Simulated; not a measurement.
# Al2O3 (R3m): further runs

One crystal, Al2O3, is run at these levels: PBE; tasks: single point.

Everything below comes from runs of the program. Logs are shortened: lines on timing, memory, paths and dates and some standing lists are left out, and cuts for length are marked.

**1. The crystal as given**

Symmetry: R3m, No. 160, trigonal system. Conventional cell: a = 3.002 Å, b = 3.002 Å, c = 17.300 Å, α = 90.00°, β = 90.00°, γ = 120.00°. Al (site symmetry 3m) is surrounded by 5 O at 1.73 to 1.96 Å. Al (site symmetry 3m) is surrounded by 6 O at 1.96 to 1.98 Å. O (site symmetry 3m) has 4 Al at 1.96 Å as nearest neighbours. O (site symmetry 3m) has 4 Al at 1.92 to 1.98 Å as nearest neighbours. Around O (site symmetry 3m) lie 3 Al at 1.73 Å.

Measurements of this composition are mostly on another form, of space group No. 167.

**2. Single point, PBE**

input.yaml reads:

```yaml
crystal:
  lattice:
    - [1.500843248, 0.8665122532, 5.76671378]
    - [-1.500843248, 0.8665122532, 5.76671378]
    - [0.0, -1.7330245065, 5.76671378]
  atoms:
    - { symbol: Al, position: [0.30673961, 0.30673961, 0.30673961] }
    - { symbol: Al, position: [0.80706128, 0.80706128, 0.80706128] }
    - { symbol: O, position: [0.19349481, 0.19349481, 0.19349481] }
    - { symbol: O, position: [0.41787587, 0.41787587, 0.41787587] }
    - { symbol: O, position: [0.97182741, 0.97182741, 0.97182741] }
hamiltonian:
  xc: pbe
  pseudopotentials: { kind: paw }
kpoints:
  mp_grid: { grid: [10, 10, 10] }
scf:
  occupations: { method: fermi_dirac, width: 0.05 }
output:
  forces: true
  stress: true
  eigenvalues: true
  write_density: true
  write_potential: true
  elf: true
  volumetric_format: npy
```

Potentials or basis: built-in PAW.

The run is started by

```bash
> dft run input.yaml --threads 2 --pin off --max-ram 5632MiB --backend cpu --events-out ev --progress --plain --runs-dir out
```

The program printed:

```text
Warning: RAYON_NUM_THREADS=2 ignored (pool sized by the plan → 2); use --threads N
basis.fft_grid_basis auto: the FFT boxes are laid along the combinations [[1, -1, 0], [0, 1, 0], [0, -1, 1]] of the cell's own vectors, 3.002, 6.021 and 3.002 Å long. The dense box has 24×45×24 points. Along the cell's own vectors, as sized, it would have 45×45×45, 3.52 times as many. Of the 6 symmetry operations that the crystal satisfies within crystal.symmetry.tolerance (time reversal apart; of a slab, those that keep its plane) the dense box along the cell's own vectors carries 6, and the one as laid loses 4 of those. basis.fft_grid_basis: typed keeps the cell's own vectors: state it where this run's energies or levels are differenced outside the engine with another run's, or held beside a run that keeps those vectors. Those combinations have planes normal to reciprocal vector 3, as the cell's own vectors have. Each planar average written beside output.write_density, output.write_potential has a row for each plane of the box: 24. The volumetric files lie along those combinations, not along the cell's own vectors: a cube or XSF file states them, and fields.json those of NumPy files.
Engine: dft, aarch64-unknown-linux-gnu
Pseudopotentials: kind: paw
Pseudopotential: Al, paw, valence charge 3, recommended cutoff 420 eV (normal), Al.paw
Pseudopotential: O, paw, valence charge 6, recommended cutoff 420 eV (normal), O.paw
Functional definition: PBE
  parameter kappa = 0.804
  parameter beta = 0.06672455060314922
  exchange = pbe_x(kappa = kappa, mu = beta*pi^2/3)
  correlation = pbe_c(beta = beta)
Crystal: 5 atoms, lattice volume = 44.998 Å³
Basis set: ecut = 420 eV, 841 PW (Γ), FFT grids on a1−a2, a2, −a2+a3, exchange–correlation on 48×90×48 points (8 copies of the dense FFT grid, shifted against one another)
Bands: 17, of which v1, the nominal top of the filled ones, is band 12 counted from 1 (11 counted from 0)
Symmetry: 6 space group operations
Space group: R3m (ITA 160), of the structure as read, at distance tolerance 3.6e-5 Å
k-points: 116 of 1000 (time reversal used)
Non-local potential: Al, projectors of the file, l = 0: 2, l = 1: 2, l = 2: 1
Non-local potential: O, projectors of the file, l = 0: 2, l = 1: 2, l = 2: 1
PAW form: soft (Blöchl's): semilocal exchange-correlation on the pseudo side does not see the compensation charge
PAW one-centre angular grid: Al, 110 points (default); XC on 64 Gauss nodes
PAW one-centre angular grid: O, 110 points (default); XC on 64 Gauss nodes
Initial density: superposition of atomic densities (neutral atoms: chi_scale 0, normalization atom), corrected by the library's trained network
Initial wavefunctions: pseudopotential atomic-orbital guess
Functional: x = pbe(κ = 0.804, μ = 0.2195149727645171), c = pbe(β = 0.06672455060314922)
SCF iter   1: F=—  HF=-2784.313624 eV  |F-HF|=—  |Δ(HF+E_count)|=         —  Δρ=2.55e-3  dr2=4.12e-3  ethr=1.77e-3  ⟨swp⟩=5.8  Hψ=11352  notcnv=0
preconditioner: auto → none  [insulator: Δε(μ)=4.310 eV  Ē_g=16.790 eV  σ=0.050 eV  W_gap=1.00  n_scr=10 (ndim 8)  ℏωp=27.1 eV  f_vac=0.000  D(μ)=0.00/eV (n_scr^D=0)  ε∞_Penn≈3.6]
SCF iter   2: F=—  HF=-2784.313293 eV  |F-HF|=—  |Δ(HF+E_count)|=   3.31e-4  Δρ=9.55e-4  dr2=3.26e-4  ethr=1.72e-5  ⟨swp⟩=2.4  Hψ=4310  notcnv=0
SCF iter   3: F=—  HF=-2784.313472 eV  |F-HF|=—  |Δ(HF+E_count)|=   1.79e-4  Δρ=3.58e-4  dr2=2.86e-5  ethr=1.36e-6  ⟨swp⟩=2.8  Hψ=2896  notcnv=0
SCF iter   4: F=—  HF=-2784.313491 eV  |F-HF|=—  |Δ(HF+E_count)|=   1.90e-5  Δρ=6.67e-5  dr2=8.48e-7  ethr=1.19e-7  ⟨swp⟩=2.1  Hψ=2925  notcnv=0
iter 5 did not close the SCF: its close was put off for the readings that it lacked (scf_convergence_deferred on its scf_iter line)
SCF iter   5: F=-2784.313492 eV  HF=-2784.313492 eV  |F-HF|=2.97e-8  |Δ(HF+E_count)|=   7.29e-7  Δρ=1.32e-5  dr2=4.45e-8  ethr=3.53e-9  ⟨swp⟩=2.0  Hψ=2913  notcnv=0
SCF iter   6: F=-2784.313492 eV  HF=-2784.313492 eV  |F-HF|=1.50e-10  |Δ(HF+E_count)|=   4.17e-8  Δρ=3.89e-6  dr2=4.93e-9  ethr=1.85e-10  ⟨swp⟩=8.7  Hψ=13922  notcnv=0
SCF 1 converged in 6 iterations: F = -2784.313492 eV  dr2 = 4.93e-9
SCF converged after 6 iterations
Free energy (F): -2784.313492 eV
Harris-Foulkes:  -2784.313492 eV  (|F-HF|=1.50e-10)
Internal energy: -2784.313492 eV  (E = F + TS)
E sigma→0 (E₀):  -2784.313492 eV
Fermi energy:    10.012895 eV
--- Per-component energies (eV) ---
  E_band       = 20.141104
  E_kinetic    = 590.608024
  E_local      = -1034.181240  (includes V_loc(G=0)·N_el)
  E_nonlocal   = 162.774970
  E_hartree    = 382.797130
  E_xc         = -306.227517
  E_vxc        = -347.703022  (∫ρ·V_xc dr)
  E_paw        = -1411.141234  (= ΣΔE_a)
  E_vpaw       = -116.958764  (= ΣTr[D̂ρ^β])
  E_aug_tail   = 0.007610  (compensation charges beyond the density's cutoff)
  E_ewald      = -1168.951235
  E_smearing   = -0.000000  (= −TS)
  E_closure    = -0.000000  (closes the sum)
  Σ components = -2784.313492   (vs F -2784.313492, Δ=0.00e0)
--- Forces (eV/Å), atoms counted from 1 ---
  atom   1  Al     0.00000000    -0.00000000     0.00267363
  atom   2  Al    -0.00000000     0.00000000    -0.02162515
  atom   3  O      0.00000000    -0.00000000     0.07823035
  atom   4  O     -0.00000000     0.00000000    -0.05018537
  atom   5  O      0.00000000     0.00000000    -0.00910565
  max |Σ_I F_I| component: 1.22e-5 eV/Å
--- Stress (GPa, compression-positive) ---
        8.049602       0.000000       0.000000
        0.000000       8.049602       0.000000
        0.000000       0.000000       6.920087
  P = ⅓ Tr σ = 7.6731 GPa (76.731 kbar)
--- Band table (eV; the first three rows and the last of 116) ---
  k-point 0: bands = ["-11.9834", "-10.2229", "-9.0732", "2.8287", "3.3934", "3.9604", "3.9604", "5.9488", "5.9488", "6.8414", "6.8414", "7.8520", "12.1526", "15.5796", "15.7328", "20.4117", "20.4117"]
  k-point 1: bands = ["-11.8808", "-10.1658", "-9.0319", "2.5564", "3.3167", "3.8974", "3.9728", "5.7640", "5.8277", "6.4656", "6.8490", "7.7147", "12.7200", "15.8334", "16.0426", "20.0114", "20.7203"]
  k-point 2: bands = ["-11.5946", "-10.0069", "-8.9362", "1.9360", "3.0104", "3.7400", "3.8870", "5.1592", "5.5492", "6.1013", "6.8383", "7.3833", "13.8426", "16.1032", "16.8800", "19.3354", "20.0979"]
  k-point 115: bands = ["-11.7350", "-10.8480", "-8.6306", "1.7996", "3.9459", "3.9459", "5.6976", "6.0215", "6.0215", "6.0383", "6.7812", "6.7812", "13.6280", "14.3429", "15.5726", "20.3409", "20.3409"]
```

Run time: 4.6 s. Hardware: 2 threads of Arm Neoverse V2, shared host; peak memory 0.38 GiB.

What came out:

```
Free energy            : -2784.3135 eV
Pressure               : 7.7 GPa
Largest force          : 0.078 eV/Å
Band gap on the k mesh : 4.30 eV, direct
```

Forces on the atoms (eV/Å):
```
Al   0.000  0.000  0.003
Al   0.000  0.000 -0.022
O    0.000  0.000  0.078
O    0.000  0.000 -0.050
O    0.000  0.000 -0.009
```

Caveat: the pressure holds a Pulay correction of +0.8 GPa for the finite cutoff.

**3. Single point, PBE**

input.yaml, as its differences from that of step 2:

```diff
@@ -13,3 +13,3 @@
   xc: pbe
-  pseudopotentials: { kind: paw }
+  pseudopotentials: { kind: paw, level: accurate }
 kpoints:
@@ -22,5 +22 @@
   eigenvalues: true
-  write_density: true
-  write_potential: true
-  elf: true
-  volumetric_format: npy
```

Potentials or basis: built-in PAW earlier set.

The run is started by

```bash
> dft run input.yaml --threads 2 --pin off --max-ram 5632MiB --backend cpu --events-out ev --progress --plain --runs-dir out
```

The program printed:

```text
Warning: RAYON_NUM_THREADS=2 ignored (pool sized by the plan → 2); use --threads N
basis.fft_grid_basis auto: the FFT boxes are laid along the combinations [[1, 0, -1], [0, 1, -1], [0, 0, 1]] of the cell's own vectors, 3.002, 3.002 and 6.021 Å long. The dense box has 32×32×64 points. Along the cell's own vectors, as sized, it would have 64×64×64, 4.00 times as many. Of the 6 symmetry operations that the crystal satisfies within crystal.symmetry.tolerance (time reversal apart; of a slab, those that keep its plane) the dense box along the cell's own vectors carries 6, and the one as laid loses 4 of those. basis.fft_grid_basis: typed keeps the cell's own vectors: state it where this run's energies or levels are differenced outside the engine with another run's, or held beside a run that keeps those vectors.
[... 1 set-up line as earlier in the session ...]
Pseudopotentials: kind: paw, level: accurate
Pseudopotential: Al, paw, valence charge 11, recommended cutoff 1050 eV (high), Al.paw
Pseudopotential: O, paw, valence charge 6, recommended cutoff 900 eV (normal), O.paw#accurate
[... 5 set-up lines as earlier in the session ...]
Crystal: 5 atoms, lattice volume = 44.998 Å³
Basis set: ecut = 1050 eV, 3463 PW (Γ), FFT grids on a1−a3, a2−a3, a3, exchange–correlation on 64×64×128 points (8 copies of the dense FFT grid, shifted against one another)
Bands: 25, of which v1, the nominal top of the filled ones, is band 20 counted from 1 (19 counted from 0)
[... 2 set-up lines as earlier in the session ...]
[... 36 lines left out ...]
  E_vpaw       = -152.837767  (= ΣTr[D̂ρ^β], less what the cores' own moments, if any, meet on the grid)
  E_core_relax = -0.000160  (the energy of the cores' relaxation)
  E_aug_tail   = 0.000011  (compensation charges beyond the density's cutoff)
  E_ewald      = -3163.444415
  E_smearing   = -0.000000  (= −TS)
  E_closure    = 0.000000  (closes the sum)
  Σ components = -6571.447262   (vs F -6571.447262, Δ=0.00e0)
--- Forces (eV/Å), atoms counted from 1 ---
  atom   1  Al     0.00000000    -0.00000000     0.00361729
  atom   2  Al    -0.00000000     0.00000000    -0.02035965
  atom   3  O      0.00000000    -0.00000000     0.08016416
  atom   4  O     -0.00000000     0.00000000    -0.05399194
  atom   5  O      0.00000000     0.00000000    -0.00939650
  max |Σ_I F_I| component: 3.34e-5 eV/Å
--- Stress (GPa, compression-positive) ---
        8.160795       0.000000       0.000000
        0.000000       8.160795       0.000000
        0.000000       0.000000       6.945434
  P = ⅓ Tr σ = 7.7557 GPa (77.557 kbar)
--- Band table (eV; the first three rows and the last of 116) ---
  k-point 0: bands = ["-91.9259", "-91.6310", "-53.4337", "-53.3773", "-53.3773", "-53.1175", "-53.1175", "-53.0507", "-10.4933", "-8.7269", "-7.5711", "4.3297", "4.8941", "5.4712", "5.4712", "7.4521", "7.4521", "8.3416", "8.3416", "9.3522", "13.6635", "17.0788", "17.2382", "21.9072"]
  k-point 1: bands = ["-91.9258", "-91.6309", "-53.4336", "-53.3784", "-53.3776", "-53.1190", "-53.1179", "-53.0506", "-10.3895", "-8.6691", "-7.5298", "4.0580", "4.8179", "5.4080", "5.4817", "7.2665", "7.3306", "7.9675", "8.3503", "9.2159", "14.2306", "17.3398", "17.5405", "21.5115"]
  k-point 2: bands = ["-91.9255", "-91.6306", "-53.4332", "-53.3811", "-53.3783", "-53.1227", "-53.1189", "-53.0503", "-10.1000", "-8.5084", "-7.4341", "3.4363", "4.5115", "5.2493", "5.3921", "6.6606", "7.0512", "7.6031", "8.3405", "8.8852", "15.3509", "17.6071", "18.3772", "20.8425"]
  k-point 115: bands = ["-91.9259", "-91.6310", "-53.4337", "-53.3773", "-53.3773", "-53.1175", "-53.1175", "-53.0507", "-10.2434", "-9.3538", "-7.1280", "3.2993", "5.4570", "5.4570", "7.1997", "7.5248", "7.5248", "7.5418", "8.2822", "8.2822", "15.1401", "15.8508", "17.0648", "21.8362"]
```

Wall time 16 s (2 threads of Arm Neoverse V2, shared host); peak memory 0.64 GiB.

What came out:

```yaml
Free_energy: -6571.4473 eV
Pressure: 7.8 GPa
Largest_force: 0.080 eV/Å
Band_gap_on_the_k_mesh: 4.31 eV, direct
```

Forces in eV/Å, atoms in the order of the input:
```
Al   0.000  0.000  0.004
Al   0.000  0.000 -0.020
O    0.000  0.000  0.080
O    0.000  0.000 -0.054
O    0.000  0.000 -0.009
```

A k mesh can miss the band edges.

**4. Single point, PBE**

input.yaml, as its differences from that of step 3:

```diff
@@ -13,3 +13,3 @@
   xc: pbe
-  pseudopotentials: { kind: paw, level: accurate }
+  pseudopotentials: { kind: paw, accuracy: standard }
 kpoints:
@@ -22 +22,5 @@
   eigenvalues: true
+  write_density: true
+  write_potential: true
+  elf: true
+  volumetric_format: npy
```

Potentials or basis: SSSP efficiency PAW.

The run is started by

```bash
> dft run input.yaml --threads 2 --pin off --max-ram 5632MiB --backend cpu --events-out ev --progress --plain --runs-dir out
```

Run time: 10 s. Hardware: 2 threads of Arm Neoverse V2, shared host; peak memory 0.59 GiB.

Results (log left out):

```yaml
Free_energy: -2784.1058 eV
Pressure: 8.5 GPa
Largest_force: 0.081 eV/Å
Band_gap_on_the_k_mesh: 4.30 eV, direct
```

Forces on the atoms (eV/Å):
```
Al   0.000  0.000  0.001
Al   0.000  0.000 -0.024
O    0.000  0.000  0.081
O    0.000  0.000 -0.045
O    0.000  0.000 -0.013
```

Stress tensor (GPa, compression positive):
```
9.15 0.00 0.00
0.00 9.15 0.00
0.00 0.00 7.33
```

Levels at points of the mesh, in eV from the valence-band top:
```tsv
k point	band 8	band 9	band 10	band 11	band 12	band 13	band 14	band 15	band 16	band 17
(0.00, 0.00, 0.00)	-1.91	-1.91	-1.02	-1.02	0.00	4.30	7.71	7.87	12.54	12.54
(0.00, 0.00, -0.50)	-3.01	-2.91	-2.34	-1.14	-0.90	6.95	8.13	9.61	11.62	12.48
(0.00, -0.50, -0.50)	-2.63	-2.56	-2.37	-1.43	-1.20	6.76	8.23	9.21	11.88	12.64
(-0.50, -0.50, -0.50)	-1.84	-1.84	-1.81	-1.08	-1.08	5.78	6.48	7.70	12.47	12.47
```

A k mesh can miss the band edges. A hybrid or GW would open this gap; PBE tends to underestimate it.

[end of part 1 of 2]
